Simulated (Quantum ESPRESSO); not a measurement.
LuBi under changes of volume

One of the cells (29.848 Å³/atom); the others are scaled copies at fixed shape and fractional positions:

```
CELL_PARAMETERS angstrom
0.00000 3.10197 3.10197
3.10197 0.00000 3.10197
3.10197 3.10197 0.00000
ATOMIC_POSITIONS crystal
Bi 0.00000 0.00000 0.00000
Lu 0.50000 0.50000 0.50000
```

The cell comes from a database or a generator and needn't be the stable form of this composition.

```yaml
Program: Quantum ESPRESSO 7.5
Functional: PBE
Potentials_or_basis: SSSP 1.3 efficiency PBE
Cutoff: 748 eV
Density_cutoff: 5987 eV
k_mesh: 8 × 8 × 8
Occupations: fermi-dirac, width 0.05 eV
Spin: no spin polarisation
```

| volume (Å³/atom) | energy over the lowest point (meV/atom) | pressure (GPa) |
| --- | --- | --- |
| 28.057 | ? | ? |
| 28.654 | 17.33 | 3.3 |
| 29.251 | 6.81 | 2.0 |
| 29.848 | 1.19 | 0.7 |
| 30.445 | 0.00 | -0.3 |
| 31.042 | 2.80 | -1.4 |
| 31.639 | 9.20 | -2.3 |

**Question.** What does the run at 28.057 Å³/atom give?

**Answer.** Energy over the lowest point 33.29 meV/atom; pressure 4.9 GPa.

Worked out: A Birch-Murnaghan fit of order 3 (a polynomial in V^(-2/3)) to the other rows has its minimum at 30.32 Å³/atom with B0 = V·E''(V) = 56 GPa and B' = 4.2. It gives 33.30 meV/atom at 28.057 Å³/atom, against the run's 33.29, and -dE/dV = 5.1 GPa, against 4.9.

Energies are extrapolated to zero smearing.

Cost: 7 timed runs behind this (PBE single point; inputs of 2 atoms) took 81 to 99 s of wall time each (median 90 s), on one thread of Arm Neoverse V2. Launch command: `OMP_NUM_THREADS=1 pw.x -in pw.in > pw.out`. The hosts were shared, so the times are rough.
